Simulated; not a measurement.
# Where the states of AgI lie

```cif
data_structure
_symmetry_space_group_name_H-M 'P 1'
_symmetry_Int_Tables_number 1
_cell_length_a 4.5800
_cell_length_b 4.5800
_cell_length_c 6.0000
_cell_angle_alpha 90.000
_cell_angle_beta 90.000
_cell_angle_gamma 90.000
_cell_volume 125.86
loop_
_atom_site_label
_atom_site_type_symbol
_atom_site_fract_x
_atom_site_fract_y
_atom_site_fract_z
_atom_site_occupancy
Ag1 Ag 0.00000 0.00000 0.00000 1
Ag2 Ag 0.50000 0.50000 0.00000 1
I1 I 0.50000 0.00000 0.30000 1
I2 I 0.00000 0.50000 0.70000 1
```

The runs use the primitive cell with vectors (4.580, 0.000, 0.000), (0.000, 4.580, 0.000), (0.000, 0.000, 6.000) Å, to which the k mesh refers.

The geometry is COD entry 1509387, unchecked; take it as a test cell.

No spin–orbit coupling, which matters for the heavy atoms here.

These are results of DFT, LDA, all-electron LAPW, scalar-relativistic, not measurements.

Sampling and basis: a Γ-centred 6×6×5 k mesh, Fermi–Dirac smearing of 0.02 eV, basis error target 1 meV/atom, no spin polarisation.

States per eV and cell, averaged over 0.6 eV, from -4.7 to 3.5 eV, with energies (bin centres) from the valence-band top; empty bins are left out. The partial columns, the largest 4 alone, are projections on Löwdin-orthogonalised atomic shells (those that the program's projection atoms carry: the occupied ones and, for some elements, an empty d or f shell; other empty shells have no column), summed over atoms of an element. Weights on diffuse s and p shells depend on that basis and aren't pure angular character.

| E (eV) | total | Ag 4d | I 5p | Ag 5s | I 5s |
| --- | --- | --- | --- | --- | --- |
| -4.5 | 6.88 | 2.97 | 2.98 | 0.82 | 0.06 |
| -3.9 | 11.18 | 7.74 | 3.05 | 0.24 | 0.09 |
| -3.3 | 12.47 | 10.64 | 1.49 | 0.22 | 0.06 |
| -2.7 | 8.27 | 6.71 | 1.21 | 0.22 | 0.06 |
| -2.1 | 2.22 | 0.99 | 1.11 | 0.06 | 0.01 |
| -1.5 | 5.22 | 2.00 | 3.01 | 0.12 | 0.01 |
| -0.9 | 5.52 | 1.58 | 3.76 | 0.07 | 0.01 |
| -0.3 | 1.57 | 0.38 | 1.16 | 0.01 | 0.00 |
| 1.5 | 0.06 | 0.00 | 0.02 | 0.03 | 0.01 |
| 2.1 | 0.44 | 0.00 | 0.15 | 0.24 | 0.04 |
| 2.7 | 2.12 | 0.02 | 0.64 | 1.19 | 0.10 |
| 3.3 | 3.56 | 0.04 | 0.77 | 2.18 | 0.04 |

(1) Which of the resolved shells contributes most in the top eV of the valence band?

(2) Where is the centre of the filled Ag 4d states between -13 eV and the top of the filled states?

Answers

(1) I 5p, with 71 % of all states there; Ag 4d follows with 26 %.

(2) -3.12 eV from the valence-band top.

Timing: the run behind this (4 atoms in its input) needed 1.9 min (wall time) on one thread of Intel Xeon Platinum 8259CL (Skylake/Cascade Lake), with a peak memory of 0.56 GiB. Launch command: `dft run input.yaml --threads 1 --pin off --max-ram 4096MiB --backend cpu --events-out ev --progress --plain --runs-dir out`. The host was shared, and the program was a development build.
